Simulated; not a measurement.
**ZnSnN2: the band gap up the ladder of functionals**

The task here is to estimate one member of a computed series from the others.

Code: an electronic-structure code. PAW datasets, plane waves. No spin polarisation and no zero-point or thermal motion.

### The system as given

The cell was relaxed beforehand with r2SCAN.

Space group Pna2_1 (No. 33), orthorhombic; conventional cell a = 5.847 Å, b = 6.733 Å, c = 5.473 Å, 13.47 Å³ an atom. Near Zn stand 4 N at 2.05–2.07 Å; near Sn stand 4 N at 2.06–2.08 Å; near N stand 2 Zn at 2.05–2.07 Å and 2 Sn at 2.07–2.08 Å; near N stand 2 Zn at 2.05 Å and 2 Sn at 2.06–2.07 Å.

The structure in full:

```
CELL_PARAMETERS angstrom
5.84728 0.00000 0.00000
0.00000 6.73327 0.00000
0.00000 0.00000 5.47320
ATOMIC_POSITIONS crystal
Zn 0.58268 0.87500 0.99883
Zn 0.41732 0.12500 0.49883
Zn 0.91732 0.37500 0.49883
Zn 0.08268 0.62500 0.99883
Sn 0.58815 0.37509 0.99920
Sn 0.41185 0.62491 0.49920
Sn 0.91185 0.87509 0.49920
Sn 0.08815 0.12491 0.99920
N 0.58242 0.37438 0.37829
N 0.41758 0.62562 0.87829
N 0.91758 0.87438 0.87829
N 0.08242 0.12562 0.37829
N 0.57987 0.87571 0.37368
N 0.42013 0.12429 0.87368
N 0.92013 0.37571 0.87368
N 0.07987 0.62429 0.37368
```

The first run:

input.yaml

```yaml
crystal:
  lattice:
    - [5.8472825084, 0.0, 0.0]
    - [0.0, 6.7332688202, 0.0]
    - [0.0, 0.0, 5.4732008354]
  atoms:
    - { symbol: Zn, position: [0.5826773045, 0.8750049854, 0.9988348059] }
    - { symbol: Zn, position: [0.4173226955, 0.1249950146, 0.4988348059] }
    - { symbol: Zn, position: [0.9173226955, 0.3750049854, 0.4988348059] }
    - { symbol: Zn, position: [0.0826773045, 0.6249950146, 0.9988348059] }
    - { symbol: Sn, position: [0.588154518, 0.3750909812, 0.9991983549] }
    - { symbol: Sn, position: [0.411845482, 0.6249090188, 0.4991983549] }
    - { symbol: Sn, position: [0.911845482, 0.8750909812, 0.4991983549] }
    - { symbol: Sn, position: [0.088154518, 0.1249090188, 0.9991983549] }
    - { symbol: "N", position: [0.5824244487, 0.3743797041, 0.3782887031] }
    - { symbol: "N", position: [0.4175755513, 0.6256202959, 0.8782887031] }
    - { symbol: "N", position: [0.9175755513, 0.8743797041, 0.8782887031] }
    - { symbol: "N", position: [0.0824244487, 0.1256202959, 0.3782887031] }
    - { symbol: "N", position: [0.5798706858, 0.8757120493, 0.373679146] }
    - { symbol: "N", position: [0.4201293142, 0.1242879507, 0.873679146] }
    - { symbol: "N", position: [0.9201293142, 0.3757120493, 0.873679146] }
    - { symbol: "N", position: [0.0798706858, 0.6242879507, 0.373679146] }
kpoints:
  mp_grid: { grid: [4, 4, 6] }
  band_path:
    path:
      - [[0.0, 0.0, 0.0], [0.5, -1.220239391029e-33, 1.503547840832e-34], [0.5, 0.5, -9.956223562026e-19], [-3.675980150311e-50, 0.5, -9.956223562026e-19], [0.0, 0.0, 0.0], [-2.314332374344e-50, -2.15661246292e-35, 0.5], [0.5, -1.247651207421e-33, 0.5], [0.5, 0.5, 0.5], [-6.398016041538e-50, 0.5, 0.5], [-2.314332374344e-50, -2.15661246292e-35, 0.5]]
      - [[0.5, -1.220239391029e-33, 1.503547840832e-34], [0.5, -1.247651207421e-33, 0.5]]
      - [[-3.675980150311e-50, 0.5, -9.956223562026e-19], [-6.398016041538e-50, 0.5, 0.5]]
      - [[0.5, 0.5, -9.956223562026e-19], [0.5, 0.5, 0.5]]
    npoints: 10
hamiltonian:
  xc: pbe
scf:
  occupations: { method: fermi_dirac, width: 0.02 }
  n_extra_bands: 8
output:
  forces: true
  stress: true
  eigenvalues: true
```

Among the steps run: PBE bands along the symmetry lines; Single point with r2SCAN; Single point with HSE06; Single point with PBE+SOC; Single point with PBE0.

One table of the session follows, with a row left open; its other results are not shown here.

```
  level  gap (eV)
    PBE      0.23
 r2SCAN      0.53
  HSE06         ?
PBE+SOC      0.23
   PBE0      2.01
```

Q: Estimate the row for HSE06 from the others.

**Answer.** gap (eV): 1.36. In the column «gap (eV)» it lies between r2SCAN (0.53) and PBE0 (2.01).

Meshes: PBE 4×4×6, r2SCAN 4×4×6, HSE06 4×2×4, PBE+SOC 4×4×6, PBE0 4×2×4

PBE reaches 17 % of the HSE06 value, and r2SCAN 39 %. PBE0 lies 0.66 eV above HSE06, which differs from it by screening the long-range exchange.

Limits of these values: Warnings in the runs' records: stress scf threshold loose, stress exchange threshold loose.

Timing: 5 timed runs behind this (inputs of 16 atoms) took 23 s to 2.8 min of wall time each (median 29 s), on one NVIDIA H100 GPU, with 2 threads of AMD EPYC 7R13 (Zen 3). For example: r2SCAN single point, 23 s; PBE band structure, 29 s; PBE0 single point, 2.8 min; HSE06 single point, 2.8 min. Each time covers all that its run computed. The hosts were shared with other jobs. The program was a development build.
